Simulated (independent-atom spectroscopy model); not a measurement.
Ion backscattering of AgSbTe₂

Material: AgSbTe₂, density 7.211 g/cm³ (from a cell in the Crystallography Open Database). Simulated ion backscattering from a thin film (Rutherford cross sections with L'Ecuyer screening, mean atomic weights, no energy loss or resonances); ideal resolution, and atoms about as light as the ion give no peak.

Conditions: 1 MeV ⁴He ions, scattering angle 120°.

| energy (keV) | assignment | relative intensity | kinematic factor | cross section (b/sr) |
| --- | --- | --- | --- | --- |
| 895 | Ag | 40.9 | 0.8946 | 20.0 |
| 906 | Sb | 48.1 | 0.9061 | 23.5 |
| 910 | Te | 100.0 | 0.9102 | 24.4 |

Question: How do the shares of the listed intensity compare with the atomic fractions?

Answer: Te: 52.9 % of the intensity, 50.0 % of the atoms; Sb: 25.5 % of the intensity, 25.0 % of the atoms; Ag: 21.7 % of the intensity, 25.0 % of the atoms. The Rutherford cross section grows roughly as Z².
